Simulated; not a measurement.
Input and command of a plane-wave DFT calculation:

```yaml
crystal:
  lattice:
    - [3.184888917, 0.0, 0.0]
    - [-1.5924444585, 2.7581947103, 0.0]
    - [0.0, 0.0, 21.6140785979]
  atoms:
    - { symbol: Mo, position: [0.33333333, 0.66666667, 0.15108382], spin: 1.0 }
    - { symbol: W, position: [0.66666667, 0.33333333, 0.45078614] }
    - { symbol: S, position: [0.33333333, 0.66666667, 0.52289728] }
    - { symbol: S, position: [0.66666667, 0.33333333, 0.07936176] }
    - { symbol: S, position: [0.66666667, 0.33333333, 0.22283273] }
    - { symbol: S, position: [0.33333333, 0.66666667, 0.37864326] }
basis:
  ecutwfc: 420
kpoints:
  mp_grid: { grid: [6, 6, 1] }
hamiltonian:
  xc: pbe
  dispersion: d3bj
scf:
  occupations: { method: gaussian, width: 0.1 }
  lower_state_search: "off"
output:
  forces: true
  stress: true
  eigenvalues: true
  populations: true
magnetization:
  spin_polarized: true
```

```bash
dft run input.yaml --threads 4 --pin off --max-ram 9216MiB --backend cpu --events-out ev --progress --plain --runs-dir out
```

Processor: Intel(R) Xeon(R) Processor @ 2.50GHz (Skylake/Cascade Lake), 4 threads, on a host shared with other jobs.

Task: Estimate time, memory and problem size.

Result: About 11 s on 4 threads of Intel(R) Xeon(R) Processor @ 2.50GHz (Skylake/Cascade Lake), on a shared host, peak memory 0.57 GiB. It solves 33 bands at 7 k points (the mesh reduced by symmetry) with about 3721 plane waves, in 22 SCF iterations.